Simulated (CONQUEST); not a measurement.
# BeSe (F-43m) in CONQUEST: reference runs

Aim: a first look at BeSe with PBE, on the cell as given and on a disturbed one.

All numbers are computed with CONQUEST 1.3; they aren't measurements. Logs are shortened: lines on timing, memory, paths and dates and some standing lists are left out, and cuts for length are marked.

### 1 The structure

It takes space group F-43m (No. 216, cubic). The conventional cell has a = 5.070 Å, b = 5.070 Å, c = 5.070 Å, α = 90.00°, β = 90.00°, γ = 90.00°. Around Se (site symmetry -43m) lie 4 Be at 2.20 Å. Be (site symmetry -43m) is surrounded by 4 Se at 2.20 Å.

### 2 Single point, PBE

File Conquest_input:

```
IO.Title BeSe
IO.Coordinates coords.dat
IO.FractionalAtomicCoords T
IO.Iprint 2
IO.Iprint_init 1
General.NumberOfSpecies 2
General.PseudopotentialType hamann
AtomMove.TypeOfRun static
AtomMove.FullStress T
Grid.GridCutoff 120
DM.SolutionMethod diagon
Diag.MPMesh T
Diag.GammaCentred T
Diag.MPMeshX 8
Diag.MPMeshY 8
Diag.MPMeshZ 5
Diag.kT 0.00183747
minE.SCTolerance 1e-6
SC.MaxIters 100
IO.AtomChargeOutput T
IO.DumpChargeDensity T
IO.DumpTotPot T
%block ChemicalSpeciesLabel
1 78.960 Se
2 9.010 Be
%endblock
```

File coords.dat:

```
    6.7747274583     0.0000000000     0.0000000000
    0.0000000000     6.7747274583     0.0000000000
    0.0000000000     0.0000000000     9.5809114519
4
  0.0000000000   0.5000000000   0.2500000000 1 T T T
  0.5000000000   0.0000000000   0.7500000000 1 T T T
  0.0000000000   0.0000000000   0.0000000000 2 T T T
  0.5000000000   0.5000000000   0.5000000000 2 T T T
```

Potentials or basis: PseudoDojo NC PBE, DZP, grid cutoff 120 Ha.

Command:

```
> Conquest
```

What it wrote:

```text
Simulation cell dimensions:     6.7747 a0 x     6.7747 a0 x     9.5809 a0

      Atomic coordinates (a0)
         Atom         X         Y         Z  Species
            1    0.0000    3.3874    2.3952        1
            2    3.3874    0.0000    7.1857        1
            3    0.0000    0.0000    0.0000        2
            4    3.3874    3.3874    4.7905        2

         Monkhorst-Pack mesh:   8 x   8 x   5 gamma-centred
        This calculation includes non-local pseudopotentials,
         with a maximum core radius of      8.12093677

    Job title: BeSe
    Job to be run: static calculation

    Ground state search:
      Support functions represented with PAO basis
      1:1 PAO to SF mapping
      Non-spin-polarised electrons
      Solving for the K matrix using diagonalisation
      Using Fermi-Dirac smearing

    Integration grid size:     36 x   36 x   48

    Integration grid spacing:  0.188 a0 x 0.188 a0 x 0.200 a0

    Number of species:  2
    --------------------------------------------------------
    |   #  mass (au)  Charge (e)  SF Rad (a0)  NSF  Label  |
    --------------------------------------------------------
    |   1     78.960      16.000        6.587   18  Se     |
    |   2      9.010       4.000        8.383    6  Be     |
    --------------------------------------------------------
          SCF tolerance:                 0.00000100
          SCF iterations:               100

    The functional used will be GGA PBE96

           radial cut-off to be used is taken to be max PAO cut-off radius for this species:    6.366323

           greatest ang. mom. for making density from PAOs:  2

           radial cut-off to be used is taken to be max PAO cut-off radius for this species:    8.120937

           greatest ang. mom. for making density from PAOs:  1
    Minimum blocs/proc is      972. Maximum blocs/proc is      972
    set_atom_dens: In set_atomic_density, electrons :      40.000000000000
 matrix_size & matrix_size_padH =           48          48

    Screened ion int: energy:    -195.879644468600 Ha

    new_SC_potl: Starting.  Tolerance:  0.10000E-05

    PulayMixSC: Starting Pulay mixing, A_up =  0.500 A_dn =  0.500
    PulayMixSC: Spin non-polarised calculation.
          Harris-Foulkes Energy            :      -270.448843982701987 Ha
          (TS=0 as O(N) or entropic contribution is negligible)
          DFT Total Energy                 :      -270.444254205646416 Ha
          Total number of electrons        :        39.999999999999929
    PulayMixSC: Pulay iteration     1 residual:              0.18360E-02
          Harris-Foulkes Energy            :      -270.445607733689485 Ha
          (TS=0 as O(N) or entropic contribution is negligible)
          DFT Total Energy                 :      -270.444870379095278 Ha
          Total number of electrons        :        40.000005488066101
    PulayMixSC: Pulay iteration     2 residual:              0.87006E-03
          Harris-Foulkes Energy            :      -270.444968983237459 Ha
          (TS=0 as O(N) or entropic contribution is negligible)
          DFT Total Energy                 :      -270.444964647968050 Ha
          Total number of electrons        :        40.000010850616214
    PulayMixSC: Pulay iteration     3 residual:              0.49269E-04
          Harris-Foulkes Energy            :      -270.444966199524401 Ha
          (TS=0 as O(N) or entropic contribution is negligible)
          DFT Total Energy                 :      -270.444965801042940 Ha
          Total number of electrons        :        40.000011145774550
    PulayMixSC: Pulay iteration     4 residual:              0.16808E-04
          Harris-Foulkes Energy            :      -270.444965914852730 Ha
          (TS=0 as O(N) or entropic contribution is negligible)
          DFT Total Energy                 :      -270.444965907950461 Ha
          Total number of electrons        :        40.000011272014916
    PulayMixSC: Pulay iteration     5 residual:              0.17711E-05
          Harris-Foulkes Energy            :      -270.444965909730286 Ha
          (TS=0 as O(N) or entropic contribution is negligible)
          DFT Total Energy                 :      -270.444965909334201 Ha
          Total number of electrons        :        40.000011278678890
    PulayMixSC: Pulay iteration     6 residual:              0.21692E-06
    PulayMixSC: Reached SCF tolerance of  0.21692E-06 after      6 iterations
      | Number of electrons      =        40.000011
      |* band energy as 2Tr[K.H] =       -61.496224396494163 Ha
      |  screened ion-ion energy =      -195.879644468599821 Ha
      |  Ha correction           =        -0.084473390121196 Ha
      |  XC correction           =       -12.984621997741893 Ha
      |* Harris-Foulkes energy   =      -270.444965909730286 Ha
      |* DFT total energy        =      -270.444965909334201 Ha
      |  estimated accuracy      =        -0.000000000396085 Ha

    force: Forces on atoms (Ha/a0)
    force:  Atom   X              Y              Z
    force:     1  -0.0000000000  -0.0000000000  -0.0000000000
    force:     2  -0.0000000000  -0.0000000000   0.0000000000
    force:     3   0.0000000000   0.0000000000  -0.0000000000
    force:     4  -0.0000000000  -0.0000000000  -0.0000000000

    force: Maximum force :        0.00000000(Ha/a0) on atom         1 in z direction
    force: Force Residual:        0.00000000 Ha/a0
    force: Total stress:         -6.51187500     0.00000000     0.00000000 GPa
                             0.00000000    -6.51187500     0.00000000
                             0.00000000     0.00000000    -6.86771535
    force: Average pressure:      6.63048845 GPa

    force: Finished force
    get_E_and_F: Change in energy during last step of electronic optimisation:  0.51224E-08

    BIBLIOGRAPHY: Please consider citing the following references in the conquest.bib file

    CONQUEST:         Bowler2002pt, Miyazaki2004, Nakata2020
    Basis:            Bowler2019
    DM:               Bowler:2006xr
    Pseudopotentials: Hamann2013, Bowler2019
    XC functional:    Perdew1996
```

Wall time 39 s (1 thread of Intel Xeon Platinum 8488C (Sapphire Rapids), shared host); peak memory 0.44 GiB.

What came out:

```yaml
Free_energy: -7359.1824 eV
Pressure: 6.6 GPa
Band_gap_on_the_k_mesh: 2.63 eV
Mulliken_charges: Se -0.11; Be +0.11 e
```

Levels at points of the mesh, in eV from the valence-band top:
```csv
k point,band 17,band 18,band 19,band 20,band 21,band 22,band 23,band 24
"(0.00, 0.00, 0.00)",-2.88,0.00,0.00,0.00,2.63,4.36,5.02,5.02
"(0.00, 0.50, 0.00)",-3.36,-3.36,-1.25,-1.25,5.35,5.35,7.30,7.30
"(0.50, 0.00, 0.00)",-3.36,-3.36,-1.25,-1.25,5.35,5.35,7.30,7.30
"(0.50, 0.50, 0.00)",-2.88,-2.88,-2.88,-2.88,2.63,2.63,4.36,4.36
```

Caveat: Mulliken charges move with the basis; the box holds several primitive cells, so bands are folded and the points are those of the box's own zone; an odd mesh through Γ misses points on the zone boundary, where band edges often lie; the basis of atomic orbitals isn't converged, which shifts pressures, moduli and gaps; the run breaks the cell's symmetry a little.

### 3 Single point, PBE (atoms moved at random, drawn with an rms of 0.05 Å)

Conquest_input, as its differences from that of step 2:

```diff
@@ -20,4 +20,2 @@
 IO.AtomChargeOutput T
-IO.DumpChargeDensity T
-IO.DumpTotPot T
 %block ChemicalSpeciesLabel
```

File coords.dat:

```
    6.7747274583     0.0000000000     0.0000000000
    0.0000000000     6.7747274583     0.0000000000
    0.0000000000     0.0000000000     9.5809114519
4
  0.4917210000   0.9915540000   0.7555790000 1 T T T
  0.9917210000   0.4915540000   0.2555790000 1 T T T
  0.4958690000   0.5035350000   0.4972620000 2 T T T
  0.9958690000   0.0035350000   0.9972620000 2 T T T
```

Potentials or basis: PseudoDojo NC PBE, DZP, grid cutoff 120 Ha.

Command:

```
> Conquest
```

Wall time 39 s (1 thread of Intel Xeon Platinum 8488C (Sapphire Rapids), shared host); peak memory 0.44 GiB.

It converged, with:

```yaml
Pressure: 6.9 GPa
Band_gap_on_the_k_mesh: 2.39 eV
Mulliken_charges: Se -0.11; Be +0.11 e
```

Levels at points of the mesh, in eV from the valence-band top:
| k point | band 16 | band 17 | band 18 | band 19 | band 20 | band 21 | band 22 | band 23 | band 24 | band 25 |
| --- | --- | --- | --- | --- | --- | --- | --- | --- | --- | --- |
| (0.00, 0.00, 0.00) | -3.19 | -3.03 | -0.42 | -0.30 | 0.00 | 2.39 | 4.13 | 4.64 | 4.81 | 4.82 |
| (0.00, 0.50, 0.00) | -4.91 | -3.57 | -3.57 | -1.61 | -1.61 | 5.02 | 5.02 | 7.23 | 7.23 | 8.01 |
| (0.50, 0.00, 0.00) | -5.06 | -3.62 | -3.62 | -1.36 | -1.36 | 5.17 | 5.17 | 6.93 | 6.93 | 8.35 |
| (0.50, 0.50, 0.00) | -5.65 | -3.19 | -3.15 | -3.07 | -3.04 | 2.39 | 2.39 | 4.12 | 4.13 | 11.93 |

Caveat: Mulliken charges move with the basis; the box holds several primitive cells, so bands are folded and the points are those of the box's own zone; the real-space grid is too coarse here: the forces don't sum to zero and aren't listed, and the energy moves when atoms move against the grid; an odd mesh through Γ misses points on the zone boundary, where band edges often lie; the basis of atomic orbitals isn't converged, which shifts pressures, moduli and gaps.
